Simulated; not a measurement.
The system is GdSe.

```
Gd Se
1.0
     0.00000    2.88550    2.88550
     2.88550    0.00000    2.88550
     2.88550    2.88550    0.00000
Gd Se
1 1
Direct
  0.00000 0.00000 0.00000
  0.50000 0.50000 0.50000
```

Base run:

| Quantity | Value |
| --- | --- |
| Program | unnamed code |
| Functional | PBEsol |
| Potentials or basis | built-in PAW |
| Cutoff | 420 eV (not typed: the program's choice for these potentials) |
| k mesh | 7 × 7 × 7 |
| Occupations | fermi-dirac, width 0.05 eV |
| Spin | collinear spin, ferromagnetic start |
| Starting moments | [3.5, 0.0] μB |
| Fixed moment | 3.5 μB |

Its results: pressure 0.3 GPa; site moments Gd +3.92; Se -0.10 μB.

Question: After a change of settings the same cell gave: pressure 37.1 GPa; site moments Gd +8.43; Se +2.48 μB. Which change was it?
A. fixed moment from 3.5 μB to 10.5 μB; moments at the start from [3.5, 0.0] to [10.5, 0.0]
B. fixed moment from 3.5 μB to 14 μB; moments at the start from [3.5, 0.0] to [14.0, 0.0]
C. fixed moment from 3.5 μB to 8.8 μB; moments at the start from [3.5, 0.0] to [8.8, 0.0]
D. fixed moment from 3.5 μB to 7 μB; moments at the start from [3.5, 0.0] to [7.0, 0.0]

Answer: B.

Caveats: the total moment is fixed, so each spin has its own Fermi level; a cell with one magnetic atom can't hold antiferromagnetic order, which such compounds often take; the PAW data sets come from PBE, with cores solved anew for the run's functional, which leaves a small shift of forces and pressure; the thresholds are loose for stress; the pressure on the cell as given is tens of GPa (some runs).

Time and hardware: 7 timed runs behind this (PBEsol single point; inputs of 2 atoms) needed 2.5 to 4.2 s of wall time each (median 3.3 s), on 2 threads of Arm Neoverse V2. Launch command: `dft run input.yaml --threads 2 --pin off --max-ram 5632MiB --backend cpu --events-out ev --progress --plain --runs-dir out`. The hosts were shared, and the program was a development build.
